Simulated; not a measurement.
**How much do the gradients of SrZn2N2 depend on the method?**

Cell: a computed structure from the Materials Project (it need not be an observed phase).

```cif
data_SrZn2N2
_symmetry_space_group_name_H-M 'C2/m'
_symmetry_Int_Tables_number 12
_cell_length_a 6.4012
_cell_length_b 10.4060
_cell_length_c 6.3244
_cell_angle_alpha 90.000
_cell_angle_beta 90.021
_cell_angle_gamma 90.000
loop_
_atom_site_label
_atom_site_type_symbol
_atom_site_symmetry_multiplicity
_atom_site_Wyckoff_symbol
_atom_site_fract_x
_atom_site_fract_y
_atom_site_fract_z
Sr1 Sr 4 h 0.5000 0.1753 0.5000
Sr3 Sr 2 b 0.5000 0.0000 0.0000
Zn4 Zn 8 j 0.3575 0.6624 0.1379
Zn8 Zn 4 i 0.1314 0.0000 0.3507
N10 N 8 j 0.1948 0.8326 0.1969
N14 N 4 i 0.7614 0.0000 0.3217
```

One atom of each set is listed; the run and its k-mesh use a cell of 15 atoms with edges of 6.11, 6.11, 6.32 Å.

First run. Method: Kohn–Sham DFT, PBE, plane waves and PAW, scalar-relativistic, 420 eV cutoff, Γ-centred 5×5×5 k-points, Fermi–Dirac smearing 0.02 eV.

| site | V_zz (10²¹ V/m²) | η |
| --- | --- | --- |
| Sr1 | 3.42 | 0.81 |
| Sr3 | -7.33 | 0.83 |
| Zn4 | 2.70 | 0.90 |
| Zn8 | 6.57 | 0.72 |
| N10 | -2.29 | 0.56 |
| N14 | -0.90 | 0.63 |

Second run. The same atoms and settings, except that spin–orbit coupling is included (fully relativistic PAW files).

**Question.** Given the first result, estimate the second.

**Answer.** 

| site | V_zz | η | change of V_zz |
| --- | --- | --- | --- |
| Sr1 | 3.42 | 0.81 | 0.00 |
| Sr3 | -7.33 | 0.83 | 0.00 |
| Zn4 | 2.69 | 0.90 | -0.01 |
| Zn8 | 6.55 | 0.72 | -0.02 |
| N10 | -2.30 | 0.56 | -0.01 |
| N14 | -0.90 | 0.63 | 0.00 |

No V_zz moves by more than 0.02.

With a gap of 0.4 eV on this mesh, small gradients can still move by 0.1 × 10²¹ V/m² or more as the k-mesh gets denser.

Timing: of two timed runs behind this (inputs of 15 atoms), the shorter took 81 s of wall time and the longer 15 min, on one thread of Arm Neoverse V1. Launch command: `dft run input.yaml --threads 1 --pin off --max-ram 3072MiB --backend cpu --events-out ev --progress --plain --runs-dir out`. The hosts were shared, and the program was a development build.
